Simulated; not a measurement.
## EuMn2P2: the effect of Hubbard term

The system is EuMn2P2.

```
Eu Mn P
1.0
     4.14300    0.00000    0.00000
    -2.07150    3.58794    0.00000
     0.00000    0.00000    7.03400
Eu Mn P
1 2 2
Cartesian
  0.0000 0.0000 0.0000
  2.0715 1.1960 2.6729
  0.0000 2.3920 4.3611
  2.0715 1.1960 5.2052
  0.0000 2.3920 1.8288
```

Alike in all runs:

```yaml
Program: an electronic-structure code
Task: band structure
Functional: PBEsol
Potentials_or_basis: built-in PAW
Cutoff: 420 eV
Density_cutoff: 1680 eV
k_mesh: 8 × 8 × 4
Occupations: fermi-dirac, width 0.05 eV
Spin: collinear spin, ferromagnetic start
Starting_moments: "[7.0, 4.0, 4.0, 0.0, 0.0] μB"
Path: "[[\"G\", \"M\", \"K\", \"G\", \"A\", \"L\", \"H\", \"A\"], [\"L\", \"M\"], [\"K\", \"H\"]]"
Points_for_each_segment_of_the_path: 14
Hubbard_projectors: ortho-atomic (the default)
Double_counting: fll (the default)
```

Q: One run gave: pressure 1.8 GPa; moment 16.75 μB; largest force 0.56 eV/Å. Which Hubbard term did it use?
A. Eu f U = 6 eV, Mn d U = 6 eV
B. Eu f U = 4 eV, Mn d U = 4 eV
C. Eu f U = 2 eV, Mn d U = 2 eV
D. Eu f U = 1 eV, Mn d U = 1 eV
E. Eu f U = 5 eV, Mn d U = 5 eV

A: B.

| Hubbard term | pressure (GPa) | moment (μB) | largest force (eV/Å) |
| --- | --- | --- | --- |
| Eu f U = 1 eV, Mn d U = 1 eV | -5.0 | 15.71 | 0.33 |
| Eu f U = 2 eV, Mn d U = 2 eV | -2.2 | 16.21 | 0.41 |
| Eu f U = 3 eV, Mn d U = 3 eV | 0.2 | 16.59 | 0.49 |
| Eu f U = 4 eV, Mn d U = 4 eV | 1.8 | 16.75 | 0.56 |
| Eu f U = 5 eV, Mn d U = 5 eV | 3.1 | 16.84 | 0.63 |
| Eu f U = 6 eV, Mn d U = 6 eV | 4.3 | 16.91 | 0.69 |
| Eu f U = 8 eV, Mn d U = 8 eV | 6.1 | 16.97 | 0.78 |

Caveats: the magnetic or orbital state may not be the lowest; only a ferromagnetic start was run, and an antiferromagnetic order may lie lower in energy; the PAW data sets come from PBE, with cores solved anew for the run's functional, which leaves a small shift of forces and pressure.

Not every run made on this cell is shown here.

Run times: 7 timed runs behind this (PBEsol+U band structure; inputs of 5 atoms) took 15 to 19 s of wall time each (median 16 s), on 2 threads of Intel Xeon 6975P-C (Granite Rapids). Launch command: `dft run input.yaml --threads 2 --pin off --max-ram 5632MiB --backend cpu --events-out ev --progress --plain --runs-dir out`. The hosts were shared with other jobs. The program was a development build.
